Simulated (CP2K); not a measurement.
Crystal: PbO (Litharge).

```xyz
4
Lattice="3.9900 0.0000 0.0000 0.0000 3.9900 0.0000 0.0000 0.0000 5.0100" Properties=species:S:1:pos:R:3 pbc="T T T"
Pb    1.9950    0.0000    3.8076
Pb    0.0000    1.9950    1.2024
O     1.9950    1.9950    0.0000
O     0.0000    0.0000    0.0000
```

Base run:

- Program: CP2K 2026.2
- Functional: PBEsol
- Potentials or basis: POTENTIAL_UZH Pb GTH-PBE-q4, O GTH-PBE-q6; TZVP-MOLOPT-PBE-GTH basis
- Density cutoff: 8163 eV
- k mesh: 7 × 7 × 6
- Occupations: fermi-dirac, width 0.05 eV
- Spin: no spin polarisation

Its results: band gap on the k mesh 1.11 eV, indirect (least direct gap 2.17 eV); pressure 3.5 GPa; largest force 0.257 eV/Å.

Problem. The run is repeated on the same cell with these changes: functional from PBEsol to PBE; eps_default from 1.0E-10 to 1.0E-9. What comes out?

Solution. Band gap on the k mesh 1.19 eV, indirect (least direct gap 2.22 eV); pressure 5.0 GPa; largest force 0.240 eV/Å.

Caveats: spin-orbit coupling is left out, which as a rule narrows the gap of such compounds by several tenths of an eV; the mesh misses the band edges, which the band path finds closer together; the basis of atomic orbitals isn't converged, which shifts pressures, moduli and gaps; the potentials were made for another functional, which shifts forces and pressure (some runs).

Wall-clock times with 4 atoms in the input: PBE band structure, 16 s; PBEsol band structure, 22 s. They ran on 3 MPI ranks of Intel Xeon Platinum 8488C (Sapphire Rapids). Launch command: `OMP_NUM_THREADS=1 mpirun -n 3 cp2k.psmp -i pbo_bands.inp -o pbo_bands.out`. This isn't a like-for-like benchmark. The hosts were shared, so the times are rough.
